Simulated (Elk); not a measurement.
## Compton profiles of Bi (C2/m)

```xyz
2
Lattice="3.3363 -3.0554 0.0000 3.3363 3.0554 0.0000 -1.1510 0.0000 3.0929" Properties=species:S:1:pos:R:3 pbc="T T T"
Bi    1.5087    0.0000    0.4608
Bi    4.0129    0.0000    2.6321
```

Conventional cell: a = 6.673 Å, b = 6.111 Å, c = 3.300 Å, α = 90.00°, β = 110.41°, γ = 90.00°. Bi (atom 1) is surrounded by 6 Bi at 3.15 to 3.31 Å.

Unless marked otherwise, the numbers come from PBEsol, all-electron APW+lo in Elk 11.2.3 with local patches, scalar-relativistic. k mesh 6×6×10, Fermi-Dirac smearing of 0.027 eV, RKmax 7.5. Cell and positions are as listed in the database, not relaxed. This phase needn't be the one found at ambient conditions.

The momentum density of the 30 electrons in bands (cores left out) is summed up to 8 bohr⁻¹ and integrated over planes: J(p) = ∬ ρ(p) d²p⊥, in electrons a cell per bohr⁻¹, impulse approximation, no correlation correction.

Q: What are the directional profiles (Cartesian directions)?

A: 

```csv
p (bohr⁻¹),J[x],J[y],J[z]
0.00,11.313,11.494,11.390
0.25,10.871,10.864,10.890
0.50,9.263,9.183,9.279
0.75,6.743,6.744,6.687
1.00,4.461,4.437,4.449
1.25,4.049,4.037,4.038
1.50,3.567,3.568,3.567
1.75,3.043,3.048,3.030
2.00,2.461,2.442,2.472
2.25,1.937,1.933,1.929
2.50,1.448,1.445,1.448
2.75,1.060,1.060,1.054
3.00,0.740,0.738,0.742
3.25,0.511,0.506,0.508
3.50,0.340,0.342,0.341
3.75,0.226,0.225,0.224
4.00,0.148,0.150,0.148
```

Q: How many electrons have |p| along the first direction under 4 bohr⁻¹?

A: Twice the area under J[x] is 28.22 (the cutoff trims the planes, and the coarse grid in p adds an error of a per cent or so) of 30; the rest lies at higher momentum, in the tails that orthogonality to the cores and any tightly bound shells give, or beyond the cutoff.

Caveats: no spin-orbit coupling on heavy atoms; this read-out of Elk was held against a second program or published values on a few crystals only; momentum cutoff trims the tails of tight shells; anisotropy of a metal carries mesh noise.

Cost: the Elk run behind this (2 atoms in its input, one SCF iteration) took 7.2 min of wall time on one thread of Arm Neoverse N1. Command: `OMP_NUM_THREADS=1 elk`. The host was shared with other jobs.
